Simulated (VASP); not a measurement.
# Hf2S (P6_3/mmc) in VASP: further runs

The runs below take Hf2S through single point, with PBE.

Everything below comes from runs of VASP 6.6.1. Logs are shortened: lines on timing, memory, paths and dates and some standing lists are left out, and cuts for length are marked.

### Step 1. The crystal as given

The structure is hexagonal, space group P6_3/mmc (No. 194). Conventional cell: a = 3.374 Å, b = 3.374 Å, c = 11.717 Å, α = 90.00°, β = 90.00°, γ = 120.00°. Around Hf (site symmetry 3m) lie 3 S at 2.62 Å. Around S (site symmetry -6m2) lie 6 Hf at 2.62 Å.

The cell comes from a database or a generator and needn't be the stable form of this composition.

### Step 2. Single point, PBE

INCAR

```
SYSTEM = Hf2S
PREC = Accurate
ENCUT = 460
EDIFF = 1E-6
ISMEAR = -5
SIGMA = 0.05
LREAL = .FALSE.
LASPH = .TRUE.
NELM = 100
ALGO = Normal
ISIF = 2
LWAVE = .FALSE.
LCHARG = .FALSE.
GGA = PE
ADDGRID = .FALSE.
```

KPOINTS

```
Automatic mesh
0
G
  11 11 3
  0 0 0
```

POSCAR

```
Hf2S
1.0
    3.3742737662      0.0000000000      0.0000000000
   -1.6871368831      2.9222068008      0.0000000000
    0.0000000000      0.0000000000     11.7174070300
Hf S
4 2
Direct
    0.3555060000      0.6688590000      0.1034750000
    0.6573870000      0.3432080000      0.6028070000
    0.3438500000      0.6704770000      0.3966400000
    0.6662110000      0.3415440000      0.9034230000
   -0.0096370000      0.0119550000      0.2488950000
   -0.0151330000     -0.0048440000      0.7528780000
```

Potentials or basis: VASP PAW PBE potentials, release 64 (Hf_pv, S).

On the command line:

```sh
$ cat potpaw_PBE.64/Hf_pv/POTCAR potpaw_PBE.64/S/POTCAR > POTCAR
$ mpirun -np 1 vasp_std > vasp.out
```

OUTCAR:

```text
SYSTEM = Hf2S
   PREC = Accurate
   ENCUT = 460
   EDIFF = 1E-6
   ISMEAR = -5
   LREAL = .FALSE.
   LASPH = .TRUE.
   NELM = 100
   ISIF = 2
   GGA = PE

 Found    182 irreducible k-points:

 Following reciprocal coordinates:
            Coordinates               Weight
  0.000000  0.000000  0.000000      1.000000
  0.090909  0.000000  0.000000      2.000000
  0.000000  0.090909  0.000000      2.000000
 -0.090909  0.090909  0.000000      2.000000
  0.181818 -0.000000  0.000000      2.000000
  0.000000  0.181818  0.000000      2.000000
   k-points           NKPTS =    182   k-points in BZ     NKDIM =    182   number of bands    NBANDS=     31
   number of dos      NEDOS =    301   number of ions     NIONS =      6
   total plane-waves  NPLWV =  48384
   dimension x,y,z NGX =    24 NGY =   24 NGZ =   84
   dimension x,y,z NGXF=    48 NGYF=   48 NGZF=  168
   ions per type =               4   2
   NGX,Y,Z   is equivalent  to a cutoff of  11.82, 11.82, 11.92 a.u.
   NGXF,Y,Z  is equivalent  to a cutoff of  23.65, 23.65, 23.84 a.u.
 SYSTEM =  Hf2S
   PREC   = accura    normal or accurate (medium, high low for compatibility)
   ISTART =      0    job   : 0-new  1-cont  2-samecut
   ICHARG =      2    charge: 1-file 2-atom 10-const
   ISPIN  =      1    spin polarized calculation?
   LNONCOLLINEAR =      F non collinear calculations
   LSORBIT =      F    spin-orbit coupling
   LASPH  =      T    aspherical Exc in radial PAW
   ENCUT  =  460.0 eV  33.81 Ry    5.81 a.u.   5.90  5.90 20.49*2*pi/ulx,y,z
   NELM   =    100;   NELMIN=  2; NELMDL= -5     # of ELM steps
   EDIFF  = 0.1E-05   stopping-criterion for ELM
   LREAL  =      F    real-space projection
   EDIFFG = 0.1E-04   stopping-criterion for IOM
   NSW    =      0    number of steps for IOM
   IBRION =     -1    ionic relax: 0-MD 1-quasi-New 2-CG
   NFREE  =      0    steps in history (QN), initial steepest desc. (CG)
   ISIF   =      2    stress and relaxation
   ISYM   =      2    0-nonsym 1-usesym 2-fastsym
   POTIM  = 0.5000    time-step for ionic-motion
   TEBEG  =    0.0;   TEEND  =   0.0 temperature during run
   PSTRESS=    0.0 pullay stress
   NELECT =      52.0000    total number of electrons
   NUPDOWN=      -1.0000    fix difference up-down
   EMIN   =  10.00;   EMAX   =-10.00  energy-range for DOS
   EFERMI =   0.00;   METHOD = LEGACY
   ISMEAR =    -5;   SIGMA  =   0.05  broadening in eV -4-tet -1-fermi 0-gaus
   EFERMI_NEDOS =   21; number of points for ismear=-14 and -15
   IALGO  =     38    algorithm
   IMIX   =      4    mixing-type and parameters
     AMIX     =   0.40;   BMIX     =  1.00
     AMIX_MAG =   1.60;   BMIX_MAG =  1.00
  volume/ion in A,a.u.               =      19.26       129.95
  Fermi-wavevector in a.u.,A,eV,Ry     =   1.254590  2.370831 21.415503  1.573995
  Thomas-Fermi vector in A             =   2.388387
   LORBIT       =      0    0 simple, 1 ext, 2 COOP (PROOUT), +10 PAW based schemes
   GGA     = PE    functional components
   LHFCALC =     F    Hartree Fock is set to
   AEXX    =    0.0000 exact exchange contribution
   IVDW    =     0    specifies the selected vdW correction
   LEPSILON=     F    determine dielectric tensor
   LRPA    =     F    only Hartree local field effects (RPA)
 non-spin polarized calculation
 Fermi weights with tetrahedron method with Bloechl corrections
  energy-cutoff  :      460.00
  volume of cell :      115.54
 maximum number of plane-waves:      2603
   NGX = 11   NGY = 11   NGZ = 41

 number of electron      52.0000002 magnetization

 Free energy of the ion-electron system (eV)
  ---------------------------------------------------
  ext. energy  EPLUGINS =         0.00000000
  ---------------------------------------------------
  free energy    TOTEN  =       -54.03744654 eV

  energy without entropy =      -54.03744654  energy(sigma->0) =      -54.03744654

 E-fermi :   6.4711     XC(G=0): -11.3846

 val. band max:        6.4871338028   @ k =   0.0909   0.0909   0.0000
 cond. band min:       6.3306581159   @ k =   0.2727  -0.0000   0.0000
 fundamental gap:     -0.1564756869
 Fermi energy:         6.4711436547

 k-point     1 :       0.0000    0.0000    0.0000
  band No.  band energies     occupation
      1     -24.8659      2.00000
      2     -24.7386      2.00000
      3     -24.4468      2.00000
      4     -24.3616      2.00000
      5     -24.3518      2.00000
      6     -24.3230      2.00000
      7     -24.3104      2.00000
      8     -24.2826      2.00000
      9     -24.2763      2.00000
     10     -24.2609      2.00000
     11     -24.2059      2.00000
     12     -24.1887      2.00000
     13      -9.0635      2.00000
     14      -8.9044      2.00000
     15      -1.4794      2.00000
     16      -0.5685      2.00000
     17       1.9010      2.00000
     18       2.6976      2.00000
     19       2.9110      2.00000
     20       3.0479      2.00000
     21       3.1261      2.00000
     22       3.4579      2.00000
     23       4.8217      2.00000
     24       6.2551      2.00000
     25       6.3074      1.60810
     26       6.8794      0.00000
     27       6.9697      0.00000
     28       7.0139      0.00000
     29       7.0435      0.00000
     30       7.1597      0.00000
     31       7.3947      0.00000

 k-point     2 :       0.0909    0.0000    0.0000
  band No.  band energies     occupation
      1     -24.8547      2.00000
      2     -24.7303      2.00000
      3     -24.4703      2.00000
      4     -24.3763      2.00000
      5     -24.3680      2.00000
      6     -24.3493      2.00000
      7     -24.3289      2.00000
      8     -24.3017      2.00000
      9     -24.2676      2.00000
     10     -24.2634      2.00000
     11     -24.2281      2.00000
     12     -24.1945      2.00000
     13      -8.9825      2.00000
     14      -8.8347      2.00000
     15      -1.3004      2.00000
     16      -0.4547      2.00000
     17       1.7748      2.00000
     18       2.4234      2.00000
     19       2.8034      2.00000
     20       2.8583      2.00000
     21       2.9991      2.00000
     22       3.6181      2.00000
     23       4.5893      2.00000
     24       5.7995      2.00000
     25       6.4875      0.91220
     26       6.8058     -0.19761
     27       6.8952      0.00000
     28       7.0579      0.00000
     29       7.1524      0.00000
     30       7.2930      0.00000
     31       7.5919      0.00000

 k-point     3 :       0.0000    0.0909    0.0000
  band No.  band energies     occupation
      1     -24.8544      2.00000
      2     -24.7300      2.00000
      3     -24.4726      2.00000
      4     -24.3791      2.00000
      5     -24.3661      2.00000
      6     -24.3504      2.00000
      7     -24.3262      2.00000
      8     -24.2994      2.00000
      9     -24.2698      2.00000
     10     -24.2625      2.00000
     11     -24.2256      2.00000
     12     -24.1971      2.00000
     13      -8.9823      2.00000
     14      -8.8348      2.00000
     15      -1.2999      2.00000
     16      -0.4542      2.00000
     17       1.7785      2.00000
     18       2.4138      2.00000
     19       2.7654      2.00000
     20       2.8424      2.00000
     21       3.0617      2.00000
     22       3.6215      2.00000
     23       4.5873      2.00000
     24       5.7999      2.00000
     25       6.4872      0.91985
     26       6.7978     -0.19015
     27       6.8839      0.00000
     28       7.0495      0.00000
     29       7.1590      0.00000
     30       7.2995      0.00000
     31       7.6177      0.00000

 k-point     4 :      -0.0909    0.0909    0.0000
  band No.  band energies     occupation
      1     -24.8540      2.00000
      2     -24.7297      2.00000
      3     -24.4763      2.00000
      4     -24.3849      2.00000
      5     -24.3612      2.00000
      6     -24.3543      2.00000
      7     -24.3200      2.00000
      8     -24.2885      2.00000
      9     -24.2795      2.00000
     10     -24.2627      2.00000
     11     -24.2133      2.00000
     12     -24.2083      2.00000
     13      -8.9825      2.00000
     14      -8.8346      2.00000
     15      -1.3048      2.00000
     16      -0.4550      2.00000
     17       1.8287      2.00000
     18       2.5260      2.00000
     19       2.6371      2.00000
     20       2.8247      2.00000
     21       3.0185      2.00000
     22       3.6110      2.00000
     23       4.6072      2.00000
     24       5.8324      2.00000
     25       6.4168      1.37258
     26       6.7800     -0.18376
     27       6.9972      0.00000
     28       7.0414      0.00000
     29       7.1617      0.00000
     30       7.2524      0.00000
     31       7.6167      0.00000

 k-point     5 :       0.1818   -0.0000    0.0000
  band No.  band energies     occupation
      1     -24.8253      2.00000
      2     -24.7096      2.00000
      3     -24.5358      2.00000
      4     -24.4623      2.00000
      5     -24.3911      2.00000
      6     -24.3860      2.00000
      7     -24.3547      2.00000
      8     -24.3515      2.00000
      9     -24.3049      2.00000
     10     -24.2805      2.00000
     11     -24.2452      2.00000
     12     -24.2071      2.00000
     13      -8.7625      2.00000
     14      -8.6367      2.00000
     15      -0.8130      2.00000
     16      -0.1639      2.00000
     17       1.0467      2.00000
     18       1.5977      2.00000
     19       2.6359      2.00000
     20       2.8143      2.00000
     21       2.9741      2.00000
     22       4.0541      2.00000
     23       4.0978      2.00000
     24       5.3045      2.00000
     25       6.2138      2.06000
     26       6.3358      1.85931
     27       6.6376      0.01260
     28       7.3264      0.00000
     29       7.4109      0.00000
     30       7.7183      0.00000
     31       8.0603      0.00000

 k-point     6 :       0.0000    0.1818    0.0000
  band No.  band energies     occupation
      1     -24.8240      2.00000
      2     -24.7087      2.00000
      3     -24.5412      2.00000
      4     -24.4670      2.00000
      5     -24.3899      2.00000
      6     -24.3828      2.00000
      7     -24.3533      2.00000
      8     -24.3492      2.00000
      9     -24.3012      2.00000
     10     -24.2831      2.00000
     11     -24.2445      2.00000
     12     -24.2096      2.00000
     13      -8.7618      2.00000
     14      -8.6374      2.00000
     15      -0.8110      2.00000
     16      -0.1623      2.00000
     17       1.0531      2.00000
     18       1.5683      2.00000
     19       2.6020      2.00000
     20       2.8714      2.00000
     21       2.9830      2.00000
     22       4.0610      2.00000
     23       4.0969      2.00000
     24       5.3014      2.00000
     25       6.2076      2.06046
     26       6.3335      1.87105
     27       6.6164      0.02366
     28       7.3298      0.00000
     29       7.4148      0.00000
     30       7.7177      0.00000
     31       8.0863      0.00000

 [... further k-points ...]

------------------------ aborting loop because EDIFF is reached ----------------------------------------

  FORCE on cell =-STRESS in cart. coord.  units (eV):
  Direction    XX          YY          ZZ          XY          YZ          ZX
  --------------------------------------------------------------------------------------
  -------------------------------------------------------------------------------------
  Total        0.9057278      1.3349482      1.6919234      0.0928982      0.0789787      0.0285880
  in kB       12.5598809     18.5119520     23.4621869      1.2882354      1.0952104      0.3964342
  external PRESSURE =      18.1780066 kB  Pullay stress =       0.0000000 kB

 VOLUME and BASIS-vectors are now :
 -----------------------------------------------------------------------------
  energy-cutoff  :      460.00
  volume of cell :      115.54
      direct lattice vectors                 reciprocal lattice vectors
     3.374273766  0.000000000  0.000000000     0.296360067  0.171103565  0.000000000
    -1.687136883  2.922206801  0.000000000     0.000000000  0.342207129  0.000000000
     0.000000000  0.000000000 11.717407030     0.000000000  0.000000000  0.085343114

 POSITION                                       TOTAL-FORCE (eV/Angst)
 -----------------------------------------------------------------------------------
      0.07112      1.95454      1.21246        -0.657394      0.091242     -0.271297
      1.63916      1.00292      7.06333         0.113584     -0.188905     -0.178671
      0.02906      1.95927      4.64759        -0.384538      0.085461      0.485252
      1.67175      0.99806     10.58578         0.048089     -0.175964     -0.282955
      3.32159      0.03493      2.91640         0.753071     -0.109094      0.264383
      1.64425      2.90805      8.82178         0.127189      0.297259     -0.016713
 -----------------------------------------------------------------------------------
    total drift:                               -0.000007     -0.000138      0.000215

  FREE ENERGIE OF THE ION-ELECTRON SYSTEM (eV)
  ---------------------------------------------------
  free  energy   TOTEN  =       -54.0374465355 eV

  energy  without entropy=      -54.0374465355  energy(sigma->0) =      -54.03744654
```

Wall time 3.4 min (1 thread of Intel Xeon 6975P-C (Granite Rapids), shared host); peak memory 0.53 GiB.

These settings aren't checked as converged: the numbers below hold their error.

What came out:

```yaml
Free_energy: -54.0374 eV
Pressure: 1.8 GPa
Largest_force: 0.806 eV/Å
Band_gap_on_the_k_mesh: none (metal or under the smearing width)
```

Caveat: tetrahedron occupations give inexact forces and stress in metals.

### Step 3. Single point, PBE

Edit INCAR of step 2 so:

```diff
@@ -2,5 +2,5 @@
 PREC = Accurate
-ENCUT = 460
+ENCUT = 520
 EDIFF = 1E-6
-ISMEAR = -5
+ISMEAR = 0
 SIGMA = 0.05
```

KPOINTS is that of step 2.

POSCAR

```
Hf2S
1.0
    3.3742737662      0.0000000000      0.0000000000
   -1.6871368831      2.9222068008      0.0000000000
    0.0000000000      0.0000000000     11.7174070300
Hf S
4 2
Direct
    0.3333333333      0.6666666667      0.1001883600
    0.6666666667      0.3333333333      0.6001883600
    0.3333333333      0.6666666667      0.3998116400
    0.6666666667      0.3333333333      0.8998116400
    0.0000000000      0.0000000000      0.2500000000
    0.0000000000      0.0000000000      0.7500000000
```

Potentials or basis: VASP PAW PBE potentials, release 64 (Hf_pv, S).

On the command line:

```sh
$ cat potpaw_PBE.64/Hf_pv/POTCAR potpaw_PBE.64/S/POTCAR > POTCAR
$ mpirun -np 1 vasp_std > vasp.out
```

Run time: 53 s. Hardware: 1 thread of Intel Xeon 6975P-C (Granite Rapids), shared host; peak memory 0.3 GiB.

The run converged, but some of its settings lie outside the range that counts as converged, so its numbers aren't taken as properties of the crystal.

Results:

| Item | Value |
| --- | --- |
| Free energy | -54.1238 eV |
| Pressure | 1.6 GPa |
| Largest force | 0.038 eV/Å |
| Band gap on the k mesh | none (metal or under the smearing width) |

### Step 4. The reference run

An earlier run on the cell as given: functional PBEsol; potentials or basis VASP PAW PBE potentials, release 64 (Hf_pv, S); cutoff 520 eV; k mesh 9 × 9 × 3; occupations fermi-dirac, width 0.05 eV; no spin polarisation.

* Pressure: -3.3 GPa
* Largest force: 0.158 eV/Å
* Band gap on the k mesh: none (metal or under the smearing width)
